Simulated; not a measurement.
**Compressing VO: a fit and a missing row**

VO, Fm-3m, a = 4.245 Å. The structure is a COD entry; whether it is the stable form wasn't checked. The program: PBE, PAW, 420 eV, Γ-centred 18×18×18 mesh on 2 atoms, Gaussian smearing 0.10 eV; collinear spin, largest moment 1.4 μB. Symmetry fixes shape and atoms, so the cell is only scaled; pressure is positive in compression.

```tsv
V (Å³/atom)	P (GPa)
8.415	24.77
8.702	14.22
8.989	?
9.276	4.03
9.563	0.03
9.850	-3.86
10.137	-6.31
10.519	-9.83
```

Q: Take V0 = 9.563 Å³/atom, count pressures from its P0 = 0.03 GPa, fit the third-order Birch–Murnaghan form to the other rows, and predict the missing pressure.

A: With the Eulerian strain f = ½[(V0/V)^(2/3) − 1] and y = (P − P0)/[3f(1 + 2f)^(5/2)], the form is the line y = B0 + 1.5 B0 (B0′ − 4) f. Rows (f, y): 0.04450, 149.7; 0.03246, 124.5; 0.01026, 123.5; -0.00976, 139.6; -0.01906, 122.2; -0.03077, 125.2. Means f = 0.004605, y = 130.78; Σ(Δf)² = 0.004417, ΣΔfΔy = 0.8125; the slope is their ratio. y = 129.9 + 183.9 f GPa, so B0 = 129.9 GPa and B0′ = 4 + 2 × (183.9)/(3 × 129.9) = 4.94. At V = 8.989, f = 0.02106, y = 133.77 and P = 9.40 GPa. The run gave 9.14 GPa, so the fit is 0.26 GPa too high, within the rms miss on the fitted rows (0.97 GPa). Note that the moment goes from 0.24 to 0.88 μB between the run one row up and this one. With a term in f² added B0′ becomes 4.48, so this figure hangs on the form.

The largest moment runs from 0.00 to 1.83 μB along the series, so B0 and B0′ hold the change of the moment too.

Moments started parallel, and an antiferromagnetic order may lie lower.

Wall-clock times with 2 atoms in the input, where recorded: PBE single point (7 runs), 11 to 34 s each; PBE cell relaxation, 71 s. They ran on one thread of Arm Neoverse V1. Launch command: `dft run input.yaml --threads 1 --pin off --max-ram 2560MiB --backend cpu --events-out ev --progress --plain --runs-dir out`. This isn't a like-for-like benchmark. The hosts were shared, and the program was a development build.
